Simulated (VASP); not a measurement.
# NiO2 (C2/m) in VASP: further runs, part 2 of 2

VASP 6.6.1.

**3. Relaxation of cell and atoms, PBE, collinear spin, ferromagnetic start**

This run uses another cell than the first one, of 11.12 Å³/atom, 1.075 times its volume.

Input file INCAR:

```
PREC = Accurate
ENCUT = 520
EDIFF = 1E-7
ISMEAR = 0
SIGMA = 0.1
LREAL = False
LASPH = True
NELM = 120
ALGO = Normal
ISIF = 3
LWAVE = False
LCHARG = False
ISPIN = 2
MAGMOM = 1 0 0
LORBIT = 11
LMAXMIX = 4
GGA = PE
IBRION = 2
NSW = 60
EDIFFG = -0.005
POTIM = 0.3
```

Input file KPOINTS:

```
regular mesh
0
Gamma
  11 11 6
```

Input file POSCAR:

```
NiO2                                    
1.0
    2.4479538476     -1.4125873410      0.0101694851
    2.4479538476      1.4125873410      0.0101694851
   -1.5969573200      0.0000000000      4.8170253949
  Ni              O             
     1     2
Direct
     0.0000000000000000    0.0000000000000000    0.0000000000000000
     0.7295379500460043    0.7295379500460043    0.1953856728192190
     0.2704620499539958    0.2704620499539958    0.8046143271807811
```

Potentials or basis: VASP PAW PBE potentials, release 64 (Ni, O).

Run with:

```bash
$ cat potpaw_PBE.64/Ni/POTCAR potpaw_PBE.64/O/POTCAR > POTCAR
$ mpirun -np 1 vasp_std > vasp.out
```

OUTCAR:

```text
PREC = Accurate
   ENCUT = 520
   EDIFF = 1E-7
   ISMEAR = 0
   LREAL = False
   LASPH = True
   NELM = 120
   ISIF = 3
   ISPIN = 2
   LORBIT = 11
   GGA = PE
   IBRION = 2
   NSW = 60
   EDIFFG = -0.005
   POTIM = 0.3

 ion  position               nearest neighbor table
   1  0.000  0.000  0.000-   2 1.88   2 1.88   3 1.88   3 1.88   2 1.88   3 1.88
   2  0.730  0.730  0.195-   1 1.88   1 1.88   1 1.88
   3  0.270  0.270  0.805-   1 1.88   1 1.88   1 1.88

  LATTYP: Found a base centered monoclinic cell.
 ALAT       =     4.8959499419
 B/A-ratio  =     0.5770432124
 C/A-ratio  =     1.0365384825
 COS(beta)  =    -0.3107353688

  Lattice vectors:

 A1 = (   2.4479538476,  -1.4125873410,   0.0101694851)
 A2 = (   2.4479538476,   1.4125873410,   0.0101694851)
 A3 = (  -1.5969573200,   0.0000000000,   4.8170253949)

Analysis of symmetry for initial positions (statically):
=====================================================================
 Subroutine PRICEL returns:
 Original cell was already a primitive cell.

 Routine SETGRP: Setting up the symmetry group for a
 base centered monoclinic supercell.

 Subroutine GETGRP returns: Found  4 space group operations
 (whereof  4 operations were pure point group operations)
 out of a pool of  4 trial point group operations.

The static configuration has the point symmetry C_2h.

[... 297 lines left out ...]

 number of electron      21.9999996 magnetization       0.0000000

 number of electron      21.9999996 magnetization      -0.0000000
[... 75 lines left out ...]
 number of electron      21.9999996 magnetization       0.0000000

 number of electron      21.9999996 magnetization      -0.0000000

 Free energy of the ion-electron system (eV)
  ---------------------------------------------------
  ext. energy  EPLUGINS =         0.00000000
  ---------------------------------------------------
  free energy    TOTEN  =       -17.47042143 eV

  energy without entropy =      -17.47042143  energy(sigma->0) =      -17.47042143

 E-fermi :   2.0852     XC(G=0): -10.1397

 val. band max:        1.6614735924   @ k =  -0.0909   0.0909   0.5000
 cond. band min:       2.6899534763   @ k =   0.2727   0.2727   0.5000
 fundamental gap:      1.0284798839
 Fermi energy:         2.0852091267

 spin component 1

 k-point     1 :       0.0000    0.0000    0.0000
  band No.  band energies     occupation
      1     -17.6385      1.00000
      2     -15.3297      1.00000
      3      -3.6855      1.00000
      4      -3.5967      1.00000
      5      -3.5957      1.00000
      6      -0.3494      1.00000
[... 435 lines left out ...]
      5      -2.7473      1.00000
      6      -2.0910      1.00000
[... 8 lines left out ...]
     15      15.8037      0.00000
     16      15.8494      0.00000

 [... further k-points ...]

 spin component 2

 k-point     1 :       0.0000    0.0000    0.0000
  band No.  band energies     occupation
      1     -17.6385      1.00000
      2     -15.3297      1.00000
      3      -3.6855      1.00000
      4      -3.5967      1.00000
      5      -3.5957      1.00000
      6      -0.3494      1.00000
[... 477 lines left out ...]
  FREE ENERGIE OF THE ION-ELECTRON SYSTEM (eV)
  ---------------------------------------------------
  free  energy   TOTEN  =       -17.4704214339 eV

  energy  without entropy=      -17.4704214339  energy(sigma->0) =      -17.47042143

 reached required accuracy - stopping structural energy minimisation

 total charge

# of ion       s       p       d       tot
------------------------------------------
    1        0.495   0.775   8.188   9.458
    2        1.594   3.316   0.000   4.909
    3        1.594   3.316   0.000   4.909
--------------------------------------------------
tot          3.683   7.407   8.188  19.277

 magnetization (x)

# of ion       s       p       d       tot
------------------------------------------
    1       -0.000  -0.000  -0.000  -0.000
    2       -0.000   0.000   0.000   0.000
    3       -0.000   0.000   0.000   0.000
--------------------------------------------------
tot         -0.000   0.000  -0.000   0.000
```

OSZICAR:

```text
N       E                     dE             d eps       ncg     rms          rms(c)
DAV:   1     0.155566573237E+03    0.15557E+03   -0.11330E+04 13240   0.155E+03
DAV:   2    -0.124025467194E+02   -0.16797E+03   -0.15926E+03 14696   0.334E+02
[... 334 lines left out ...]
DAV:   2    -0.174704679846E+02   -0.19186E-04   -0.22219E-04 15520   0.497E-01    0.655E-02
DAV:   3    -0.174704230841E+02    0.44901E-04   -0.97165E-05 15040   0.356E-01    0.134E-02
DAV:   4    -0.174704218173E+02    0.12667E-05   -0.16068E-05 16880   0.506E-02    0.512E-03
DAV:   5    -0.174704216013E+02    0.21605E-06   -0.25975E-06 17712   0.167E-02    0.264E-03
DAV:   6    -0.174704214274E+02    0.17390E-06   -0.56542E-07 15072   0.939E-03    0.866E-04
DAV:   7    -0.174704214339E+02   -0.65236E-08   -0.31191E-08  6704   0.296E-03
  38 F= -.17470421E+02 E0= -.17470421E+02  d E =-.461105E-05  mag=     0.0000
```

Wall time 38 min (1 thread of AMD EPYC 9R45 (Zen 5), shared host); peak memory 0.3 GiB.

Results:

| Property | Result |
| --- | --- |
| Free energy | -17.4704 eV |
| Relaxed volume | 11.46 Å³/atom |
| Relaxed cell | a = 2.826 Å, b = 2.826 Å, c = 5.218 Å, α = 105.26°, β = 105.26°, γ = 59.99° |
| Space group after relaxing (to 0.05 Å) | C2/m (No. 12) |
| Energy gained by relaxing | 0.6 meV/atom |
| Ionic steps | 38 |
| Pressure after relaxing | 0.0 GPa |
| Largest force after relaxing | 0.005 eV/Å |
| Band gap on the k mesh | 1.03 eV, indirect (least direct gap 1.30 eV) |
| Net moment | 0.00 μB per cell |
| Valence electrons inside the program's atomic spheres | Ni 9.46; O 4.91 |

Forces on the atoms (eV/Å):
```
Ni   0.000  0.000  0.000
O    0.005  0.000  0.000
O   -0.005  0.000  0.000
```

Step by step:
| step | energy change (eV) | largest force (eV/Å) | pressure (GPa) | volume (Å³) |
| --- | --- | --- | --- | --- |
| 1 | 0.0000 | 0.0072 | 0.25 | 33.36 |
| 2 | -0.0001 | 0.0233 | 0.03 | 33.41 |
| 3 | -0.0001 | 0.0467 | -0.20 | 33.47 |
| 4 | -0.0002 | 0.0476 | -0.22 | 33.48 |
| 5 | -0.0003 | 0.0510 | -0.19 | 33.52 |
| 6 | -0.0005 | 0.0581 | -0.19 | 33.60 |
| 7 | -0.0007 | 0.0728 | -0.14 | 33.77 |
| 8 | -0.0009 | 0.0552 | -0.02 | 33.79 |
| 9 | -0.0011 | 0.0341 | 0.18 | 33.82 |
| 10 | -0.0012 | 0.0159 | 0.51 | 33.87 |
| 11 | -0.0014 | 0.0246 | 0.34 | 33.97 |
| 12 | -0.0016 | 0.0418 | 0.01 | 34.15 |
| 13 | -0.0017 | 0.0162 | -0.07 | 34.23 |
| 14 | -0.0018 | 0.0091 | -0.12 | 34.25 |
| 15 | -0.0017 | 0.0164 | -0.17 | 34.30 |
| 16 | -0.0018 | 0.0086 | -0.10 | 34.27 |
| 17 | -0.0018 | 0.0112 | -0.16 | 34.29 |
| 18 | -0.0018 | 0.0090 | -0.15 | 34.28 |
| 19 | -0.0018 | 0.0085 | -0.13 | 34.27 |
| 20 | -0.0018 | 0.0072 | 0.03 | 34.26 |
| 21 | -0.0018 | 0.0086 | 0.06 | 34.26 |
| 22 | -0.0018 | 0.0030 | 0.04 | 34.27 |
| 23 | -0.0018 | 0.0018 | 0.08 | 34.27 |
| 24 | -0.0018 | 0.0109 | 0.03 | 34.29 |
| 25 | -0.0018 | 0.0067 | 0.03 | 34.28 |
| 26 | -0.0018 | 0.0056 | 0.07 | 34.28 |
| 27 | -0.0018 | 0.0104 | -0.02 | 34.30 |
| 28 | -0.0018 | 0.0116 | -0.03 | 34.30 |
| 29 | -0.0018 | 0.0095 | 0.00 | 34.31 |
| 30 | -0.0018 | 0.0065 | -0.03 | 34.34 |
| 31 | -0.0018 | 0.0022 | 0.08 | 34.34 |
| 32 | -0.0018 | 0.0024 | 0.12 | 34.34 |
| 33 | -0.0018 | 0.0034 | 0.08 | 34.34 |
| 34 | -0.0019 | 0.0048 | 0.07 | 34.35 |
| 35 | -0.0019 | 0.0057 | 0.07 | 34.35 |
| 36 | -0.0019 | 0.0083 | 0.06 | 34.36 |
| 37 | -0.0019 | 0.0070 | 0.07 | 34.36 |
| 38 | -0.0019 | 0.0050 | 0.03 | 34.37 |

Final structure:
```
Ni O
1.0
     2.44709   -1.41264    0.00774
     2.44709    1.41264    0.00774
    -1.60186    0.00000    4.96573
Ni O
1 2
Direct
  0.00000 0.00000 0.00000
  0.72809 0.72809 0.18974
  0.27191 0.27191 0.81026
```

Caveat: an odd mesh through Γ misses points on the zone boundary, where band edges often lie.
